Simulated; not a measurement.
## Structure relaxation of CoSn2

Computed with DFT PBE, scalar-relativistic, plane waves, PAW. Cutoff 420 eV, Γ-centred k mesh, Gaussian smearing, no spin polarisation in the final step.

The start is a database structure of CoSn2, space group I4/mcm (No. 140).

```xyz
6
Lattice="-3.1825 3.1825 2.7285 3.1825 -3.1825 2.7285 3.1825 3.1825 -2.7285" Properties=species:S:1:pos:R:3 pbc="T T T"
Co    0.0000    0.0000    1.3642
Co    0.0000    0.0000    4.0927
Sn    1.0057    4.1882    0.0000
Sn    2.1768    1.0057    0.0000
Sn    2.1768   -1.0057    2.7285
Sn    1.0057    2.1768    2.7285
```

Steps on the 4×4×4 mesh (6 atoms). 5 of 5 steps are shown, and the free energy counts from the last. Trial steps that were taken back and renewals of the plane-wave basis can be among the rows.

```tsv
step	ΔF (meV/atom)	V (Å³/atom)	P (GPa)	largest force component (eV/Å)
1	16.3	18.42	1.19	0.546
2	38.4	19.13	-0.82	0.505
3	2.2	18.80	-0.62	0.122
4	0.1	18.63	0.09	0.028
5	0.0	18.63	0.09	0.028
```

A final relaxation ran on a 10×10×10 mesh. The relaxed crystal, I4/mcm (No. 140):

```cif
data_structure
_symmetry_space_group_name_H-M 'I4/mcm'
_symmetry_Int_Tables_number 140
_cell_length_a 6.3750
_cell_length_b 6.3750
_cell_length_c 5.4908
_cell_angle_alpha 90.000
_cell_angle_beta 90.000
_cell_angle_gamma 90.000
_cell_volume 223.15
loop_
_atom_site_label
_atom_site_type_symbol
_atom_site_symmetry_multiplicity
_atom_site_Wyckoff_symbol
_atom_site_fract_x
_atom_site_fract_y
_atom_site_fract_z
_atom_site_occupancy
Co1 Co 4 a 0.00000 0.00000 0.25000 1
Sn1 Sn 8 h 0.16603 0.66603 0.00000 1
```

- Volume per atom: 18.60 Å³
- Density: 8.82 g/cm³
- Energy over the elements: -0.04 eV/atom
- Gap on the 10×10×10 mesh: 0 eV (a metal)

Formation energies are uncorrected and refer to the elements' standard structures at the same level.

The final run used a 10×10×10 mesh on its 6-atom cell and 0.10 eV smearing. For metals, differences of a few meV/atom aren't resolved.

A structure relaxed within its symmetry needn't be a true minimum.

Cost: 3 runs of about 1.6 core-minutes in all, on Intel Xeon 6975P-C (Granite Rapids) (shared hosts).